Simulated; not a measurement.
# Sc2Al: tests of the settings

The task here is to estimate one member of a computed series from the others.

Program: an electronic-structure code. Level of theory: DFT r2SCAN, scalar-relativistic, plane waves, PAW for the base; runs at other levels say so in their headings and inputs. These are calculated values, not measurements.

1 further run of the same task is left out (set aside as unsound or not needed).

### Starting point

It takes space group P6_3/mmc (No. 194, hexagonal). The conventional cell has a = 4.893 Å, b = 4.893 Å, c = 6.161 Å, α = 90.00°, β = 90.00°, γ = 120.00°. Sc (site symmetry -3m) is surrounded by 8 Sc at 3.08 to 3.22 Å and 6 Al at 3.22 Å. Sc (site symmetry -6m2) has 5 Al at 2.82 to 3.08 Å and 6 Sc at 3.22 Å as nearest neighbours. Al (site symmetry -6m2) has 11 Sc at 2.82 to 3.22 Å as nearest neighbours.

Coordinates:

```
CELL_PARAMETERS angstrom
4.89261 0.00000 0.00000
-2.44631 4.23713 0.00000
0.00000 0.00000 6.16142
ATOMIC_POSITIONS crystal
Sc 0.00000 0.00000 0.00000
Sc 0.00000 0.00000 0.50000
Sc 0.33333 0.66667 0.75000
Sc 0.66667 0.33333 0.25000
Al 0.33333 0.66667 0.25000
Al 0.66667 0.33333 0.75000
```

The structure comes from the Materials Project (structure only); it is used as listed.

### The base input

input.yaml reads:

```yaml
crystal:
  lattice:
    - [4.8926114005, 0.0, 0.0]
    - [-2.4463057002, 4.2371257637, 0.0]
    - [0.0, 0.0, 6.16142057]
  atoms:
    - { symbol: Sc, position: [0.0, 0.0, 0.0] }
    - { symbol: Sc, position: [0.0, 0.0, 0.5] }
    - { symbol: Sc, position: [0.33333333, 0.66666667, 0.75] }
    - { symbol: Sc, position: [0.66666667, 0.33333333, 0.25] }
    - { symbol: Al, position: [0.33333333, 0.66666667, 0.25] }
    - { symbol: Al, position: [0.66666667, 0.33333333, 0.75] }
basis:
  ecutwfc: 500
kpoints:
  mp_grid: { grid: [12, 12, 6] }
hamiltonian:
  xc: r2scan
scf:
  occupations: { method: gaussian, width: 0.1 }
output:
  forces: true
  stress: true
  eigenvalues: true
  populations: true
  write_density: true
  write_potential: true
  elf: true
  volumetric_format: npy
```

Its results, from an earlier run: -1607.5817 eV/atom at zero smearing, pressure -0.13 GPa, largest force 0.000 eV/Å, no gap on the mesh, in 8 SCF cycles and 36 s.

Set-up of the first run:

input.yaml reads:

```yaml
crystal:
  lattice:
    - [4.8926114005, 0.0, 0.0]
    - [-2.4463057002, 4.2371257637, 0.0]
    - [0.0, 0.0, 6.16142057]
  atoms:
    - { symbol: Sc, position: [0.0, 0.0, 0.0] }
    - { symbol: Sc, position: [0.0, 0.0, 0.5] }
    - { symbol: Sc, position: [0.3333333333, 0.6666666667, 0.75] }
    - { symbol: Sc, position: [0.6666666667, 0.3333333333, 0.25] }
    - { symbol: Al, position: [0.3333333333, 0.6666666667, 0.25] }
    - { symbol: Al, position: [0.6666666667, 0.3333333333, 0.75] }
basis:
  ecutwfc: 420
kpoints:
  mp_grid: { grid: [12, 12, 6] }
hamiltonian:
  xc: lda
scf:
  occupations: { method: gaussian, width: 0.1 }
output:
  forces: true
  stress: true
  eigenvalues: true
```

Run with:

```console
$ dft run input.yaml --threads 1 --pin off --max-ram 2560MiB --backend cpu --events-out ev --progress --plain --runs-dir out
```

Among the steps run: Functional set to LDA; Functional: PBE; Functional: PBEsol.

One table of the session follows, with a row left open; its other results are not shown here.

| functional | pressure (GPa) |
| --- | --- |
| r2SCAN | -0.1 |
| LDA | ? |
| PBE | 0.2 |
| PBEsol | -2.1 |

Q: Estimate the row for LDA from the others.

As computed: pressure (GPa): -4.6. In the column «pressure (GPa)» it is the lowest.

Wall-clock times with 6 atoms in the input, where recorded: PBEsol single point, 12 s; PBE single point, 15 s; LDA single point, 18 s; r2SCAN single point, 57 s. They ran on one thread of Intel Xeon Platinum 8259CL (Skylake/Cascade Lake) or virtual AMD Turin (Zen 5). This isn't a like-for-like benchmark. The hosts were shared, and the program was a development build.
